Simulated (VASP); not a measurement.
A calculation with VASP 6.6.1 of H4IN (ASE script, structure from a POSCAR):

The input run.py:

```python
from ase.calculators.vasp import Vasp
from ase.dft.bandgap import bandgap
from ase.io import read

atoms = read('POSCAR')
calc = Vasp(
    directory='calc',
    xc='lda',
    pp='LDA',
    setups='recommended',
    pp_version='54',
    prec='Accurate',
    encut=520,
    ediff=1e-07,
    ismear=0,
    sigma=0.1,
    lreal=False,
    lasph=True,
    nelm=80,
    algo='Fast',
    isif=2,
    lwave=False,
    lcharg=False,
    kpts=[5, 5, 6],
    gamma=True,
    nbands=28,
)
atoms.calc = calc

print('energy (eV):', atoms.get_potential_energy())
print('free energy (eV):', atoms.get_potential_energy(force_consistent=True))
print('forces (eV/A):')
print(atoms.get_forces())
print('stress (eV/A^3, Voigt):', atoms.get_stress())
print('Fermi level (eV):', calc.get_fermi_level())
gap, top, bottom = bandgap(calc)
print('band gap (eV):', gap, 'from (spin, k, band)', top, 'to', bottom)
```

File POSCAR:

```
H4IN
1.0
    6.1494532900      0.0000000000      0.0000000000
    0.0000000000      6.1494532900      0.0000000000
    0.0000000000      0.0000000000      4.4136811100
I N H
2 2 8
Direct
    0.5000000000      0.0000000000      0.5485267000
    0.0000000000      0.5000000000      0.4514733000
    0.0000000000      0.0000000000      0.0000000000
    0.5000000000      0.5000000000      0.0000000000
    0.0000000000      0.1375645300      0.1346917300
    0.0000000000      0.8624354700      0.1346917300
    0.5000000000      0.6375645300      0.8653082700
    0.5000000000      0.3624354700      0.8653082700
    0.1375645300      0.0000000000      0.8653082700
    0.8624354700      0.0000000000      0.8653082700
    0.6375645300      0.5000000000      0.1346917300
    0.3624354700      0.5000000000      0.1346917300
```

Potentials or basis: VASP PAW LDA potentials, release 54 (I, N, H).

Command:

```sh
$ python run.py
```

The cell comes from a database or a generator and needn't be the stable form of this composition.

Write the same calculation in another form: native input, structure from a POSCAR.

As run:

Contents of INCAR:

```
PREC = Accurate ; ENCUT = 520
EDIFF = 1E-6 ; ISMEAR = 0
SIGMA = 0.1 ; LREAL = F
LASPH = T ; NELM = 80
ALGO = Normal ; ISIF = 2
LWAVE = F ; LCHARG = F
GGA = CA
```

File KPOINTS:

```
Automatic mesh
0
Gamma
  5 5 6
```

Contents of POSCAR:

```
H4IN
1.0
    6.1494532900      0.0000000000      0.0000000000
    0.0000000000      6.1494532900      0.0000000000
    0.0000000000      0.0000000000      4.4136811100
I N H
2 2 8
Cartesian
    3.0747266450      0.0000000000      2.4210219341
    0.0000000000      3.0747266450      1.9926591759
    0.0000000000      0.0000000000      0.0000000000
    3.0747266450      3.0747266450      0.0000000000
    0.0000000000      0.8459466516      0.5944863444
    0.0000000000      5.3035066384      0.5944863444
    3.0747266450      3.9206732966      3.8191947656
    3.0747266450      2.2287799934      3.8191947656
    0.8459466516      0.0000000000      3.8191947656
    5.3035066384      0.0000000000      3.8191947656
    3.9206732966      3.0747266450      0.5944863444
    2.2287799934      3.0747266450      0.5944863444
```

Potentials or basis: VASP PAW LDA potentials, release 54 (I, N, H).

Launch:

```sh
$ cat potpaw_LDA.54/I/POTCAR potpaw_LDA.54/N/POTCAR potpaw_LDA.54/H/POTCAR > POTCAR
$ mpirun -np 1 vasp_std > vasp.out
```

Both were run:

|  | ASE script, structure from a POSCAR | native input, structure from a POSCAR |
| --- | --- | --- |
| Pressure | -0.2 GPa | -0.2 GPa |
| Largest force | 0.636 eV/Å | 0.636 eV/Å |
| Band gap on the k mesh | 3.40 eV, direct | 3.40 eV, direct |

Keys that steer only the numerical path or the files written may differ.

Caveat: spin-orbit coupling is left out, which moves the levels of the heavy elements; an odd mesh through Γ misses points on the zone boundary, where band edges often lie.

Of two timed runs behind this (LDA single point; inputs of 12 atoms), the shorter took 55 s of wall time and the longer 79 s, on one MPI rank of AMD EPYC 9R45 (Zen 5). The hosts were shared with other jobs, which can slow a run.
